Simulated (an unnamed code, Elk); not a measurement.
**AlP: Kohn–Sham core eigenvalues**

```
Al P
1.0
     0.00000    2.72550    2.72550
     2.72550    0.00000    2.72550
     2.72550    2.72550    0.00000
Al P
1 1
Direct
  0.00000 0.00000 0.00000
  0.75000 0.75000 0.75000
```

Atom numbers follow the list: Al1, P2.

The cell is COD entry 9008831, as deposited and not checked against the literature; nothing was relaxed. It is an old determination, and later ones may differ.

These are results of DFT, PBE, all-electron APW+lo, Dirac cores, scalar-relativistic bands in Elk 11.2.3 with local patches, not measurements.

Numerical set-up: a Γ-centred 10×10×10 k mesh, Fermi–Dirac smearing of 0.0816 eV, R·Kmax = 8 on the mean sphere radius, lmax = 10, no spin polarisation; local orbitals for empty d or f shells were added to the species files; the unnamed code's LAPW agrees with Elk's plain run of this crystal within 0.15 eV in the gap (where the two part, Elk's levels and gaps are left out).

Levels are Kohn–Sham eigenvalues in eV below the valence-band top. Cores are solved by the Dirac equation on point nuclei, without Breit or QED terms; the bands are scalar-relativistic. These are initial-state values: measured binding energies are usually larger (except deep s levels of the heaviest atoms), while splittings and shifts carry over better.

Al1 (sphere radius 2.05 bohr, 11.00 e inside): 1s 1505.18, 2s 102.41
P2 (sphere radius 2.05 bohr, 13.02 e inside): 1s 2076.5, 2s 166.80, 2p1/2 117.88, 2p3/2 116.96

Wall time of the runs with 2 atoms in the input: unnamed code, 20 s on one thread (processor not recorded). Some hosts were shared with other jobs. The unnamed code was a development build.
